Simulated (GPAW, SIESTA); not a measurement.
This is a calculation of CrN for SIESTA 5.4.2. Atoms were shifted at random by some hundredths of an Å from the given cell, which wasn't relaxed again for these runs. The cell is a database's computed one, not the measured one.

CrN.fdf

```
SystemName                      CrN
SystemLabel                     CrN
NumberOfSpecies                 2
NumberOfAtoms                   2
%block ChemicalSpeciesLabel
  1  24 Cr
  2   7 N
%endblock ChemicalSpeciesLabel

LatticeConstant                 1.0 Ang
%block LatticeVectors
     1.5045756221     0.8686671404     2.2801290340
    -1.5045756221     0.8686671404     2.2801290340
     0.0000000000    -1.7373342808     2.2801290340
%endblock LatticeVectors
AtomicCoordinatesFormat         Fractional
%block AtomicCoordinatesAndAtomicSpecies
     0.0113410000     0.0004390000    -0.0125120000  1  Cr
     0.4870630000     0.5224700000     0.4851020000  2  N
%endblock AtomicCoordinatesAndAtomicSpecies

%block kgrid.MonkhorstPack
   11   0   0  0.0
    0  11   0  0.0
    0   0  11  0.0
%endblock kgrid.MonkhorstPack
XC.Functional                   GGA
XC.Authors                      PBEsol
PAO.BasisSize                   DZP
PAO.EnergyShift                 0.003 Ry
Mesh.Cutoff                     800 Ry
Spin                            polarized
%block DM.InitSpin
    1   3.000
    2   0.000
%endblock DM.InitSpin
OccupationFunction              FD
ElectronicTemperature           0.05 eV
MaxSCFIterations                200
SCF.MustConverge                false
SCF.Mixer.Method                Pulay
SCF.Mixer.Weight                0.1
SCF.Mixer.History               10
SCF.DM.Tolerance                5.0e-05
SCF.H.Tolerance                 1.0e-03 eV
WriteForces                     true
Charge.Mulliken                 end
%block PAO.Basis
  Cr 5
  n=3 0 2
    2.890 0.000
  n=4 0 2
    8.651 0.000
  n=3 1 2
    3.273 0.000
  n=4 1 1
    8.651
  n=3 2 2
    6.355 0.000
%endblock PAO.Basis
```

Potentials or basis: PseudoDojo 0.4 standard (PBEsol files), converted to PSML, two zetas on semicore shells, DZP (energy shift 0.003 Ry; two zetas on semicore shells).

Launch:

```sh
$ siesta < CrN.fdf > CrN.out 2>&1
```

Question: What does the same run look like in GPAW 26.7.0 (ASE script)? Potentials or basis there: PAW data sets generated for this functional, cutoff 800 eV.

Answer: As run (cutoffs and basis follow the program's own potentials, and thresholds, step limits or extra output files can differ):

run.py

```python
from ase import Atoms
from ase.dft.bandgap import bandgap
from ase.io import write
from ase.units import GPa
from gpaw import GPAW, PW, setup_paths

setup_paths.insert(0, '.')

atoms = Atoms(['Cr', 'N'],
              cell=[[1.5045756221, 0.8686671404, 2.280129034],
                    [-1.5045756221, 0.8686671404, 2.280129034],
                    [0.0, -1.7373342808, 2.280129034]],
              scaled_positions=[[0.011341, 0.000439, -0.012512],
                                [0.487063, 0.52247, 0.485102]],
              pbc=True)
atoms.set_initial_magnetic_moments([3.0, 0.0])

calc = GPAW(mode=PW(800),
            xc='PBEsol',
            kpts={'size': (11, 11, 11), 'gamma': True},
            occupations={'name': 'fermi-dirac', 'width': 0.05},
            nbands=15,
            convergence={'density': 1e-05, 'energy': 1e-05},
            maxiter=150,
            txt='gpaw.txt')
atoms.calc = calc
energy = atoms.get_potential_energy()
forces = atoms.get_forces()
stress = atoms.get_stress()
calc.write('gs.gpw')
write('result.traj', atoms)
print(f'Energy: {energy:.6f} eV')
print('Forces (eV/A):')
print(forces.round(4))
print('Stress (GPa):', (stress / GPa).round(3))
print('Moments:', calc.get_magnetic_moments().round(3))
print('Fermi level:', round(calc.get_fermi_level(), 4), 'eV')
print(f'Gap: {bandgap(calc)[0]:.4f} eV, direct: {bandgap(calc, direct=True)[0]:.4f} eV')
```

Potentials or basis: PAW data sets generated in the run's folder for this functional, pw.

Run with:

```bash
$ gpaw-setup -f PBEsol Cr N
$ OMP_NUM_THREADS=1 python run.py
```

Both were run:

|  | SIESTA | GPAW |
| --- | --- | --- |
| Pressure | -10.4 GPa | -10.2 GPa |
| Net moment | 2.36 μB per cell | 2.32 μB per cell |
| Energy over the undisturbed cell | 0.9 meV/atom | 1.6 meV/atom |

The potentials hold 19 and 11 valence electrons a cell.

The magnetic state is the one that the start led to; the real crystal's order can differ.

The cell lies far from this level's equilibrium.

Pressure is positive in compression.

Wall-clock times with 2 atoms in the input: PBEsol single point in GPAW, 2.3 min on one thread of AMD EPYC 9R45 (Zen 5). The hosts were shared with other jobs, which can slow a run.
